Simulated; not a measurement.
Bulk crystal (Al$_{2}$Ru) after relaxation:

```
CELL_PARAMETERS angstrom
0.00000 4.02632 4.41770
2.36907 0.00000 4.41770
2.36907 4.02632 0.00000
ATOMIC_POSITIONS crystal
Al 0.07901 0.42099 0.07901
Al 0.42099 0.07901 0.42099
Al 0.17099 0.82901 0.17099
Al 0.82901 0.17099 0.82901
Ru 0.75000 0.75000 0.75000
Ru 0.50000 0.50000 0.50000
```

Miller indices refer to the conventional cell of Fddd (No. 70), a = 4.738 Å, b = 8.053 Å, c = 8.835 Å, α = 90.00°, β = 90.00°, γ = 90.00°. The bulk's gap is 0.08 eV.

Consider the (111) slab of 18 planes, 10.2 Å thick with 15 Å of vacuum as cut; outer planes Al (top) and Al (bottom), all atoms relaxed.

The calculation used DFT PBE, scalar-relativistic, plane waves, PAW. Plane waves to 420 eV, a k mesh through Γ of 8×7×1 on the computed 18-atom cell and Gaussian smearing (0.05 eV); no spin polarisation. A dipole correction removes the field between periodic images along c.

(1) Predict the surface energy (mean of both faces).

(2) Predict the gap of the slab on the mesh.

(3) Give the work function.

(4) Estimate the dipole of the slab along +c, per cell.

(5) The top two planes lie 0.293 Å apart in the bulk. How does relaxation change this?

Gaps are read on the k points sampled, so a band crossing between them can be missed.

Answers

(1) 2.24 J/m².

(2) None (metal or semimetal).

(3) 4.42 eV (top), 4.55 eV (bottom).

(4) 0.02 e·Å.

(5) The spacing becomes 0.420 Å (+43.4 %).

Wall time of the runs, where recorded: PBE cell relaxation (6 atoms), 22 s on 4 threads of Arm Neoverse V2; PBE single point (18 atoms), 2.3 min on 2 threads of Intel Xeon at 2.5 GHz (Skylake/Cascade Lake); PBE relaxation (18 atoms), 21 min on 2 threads of Intel Xeon at 2.5 GHz (Skylake/Cascade Lake). This isn't a like-for-like benchmark. The hosts were shared, and the program was a development build.
